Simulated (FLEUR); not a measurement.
MnAu:

```
Au Mn
1.0
     3.18872    0.00000    0.00000
     0.00000    3.18872    0.00000
     0.00000    0.00000    3.30986
Au Mn
1 1
Direct
  0.00000 0.00000 0.00000
  0.50000 0.50000 0.50000
```

The cell comes from a database or a generator and needn't be the stable form of this composition.

Base run:

| Quantity | Value |
| --- | --- |
| Program | FLEUR MaX-R8.1 (later development tree) |
| Functional | r2SCAN |
| Potentials or basis | all-electron |
| Basis | FLAPW |
| Kmax | 4.1 1/bohr |
| k mesh | 8 × 8 × 8 |
| Occupations | fermi-dirac, width 0.05 eV |
| Spin | collinear spin, ferromagnetic start |
| Starting moments | [0.0, 4.001] μB |

Its results: band gap on the k mesh none (metal or under the smearing width); net moment 4.34 μB per cell; site moments Au +0.07; Mn +4.24 μB.

Task: The run is repeated on the same cell with these changes: functional from r2SCAN to TPSS. What comes out?

Result: Band gap on the k mesh none (metal or under the smearing width); net moment 4.19 μB per cell; site moments Au +0.08; Mn +4.02 μB.

Caveats: the meta-GGA is that of a development version, with a GGA for the radial functions and cores and without core tails.

Wall-clock times with 2 atoms in the input: r2SCAN single point, 2.8 min; TPSS single point, 2.9 min. They ran on one thread of Arm Neoverse V2. Launch command: `inpgen -f crystal.txt -profile fastHighL; fleur_MPI`. The times give a sense of scale, and aren't a controlled comparison. The hosts were shared, so the times are rough.
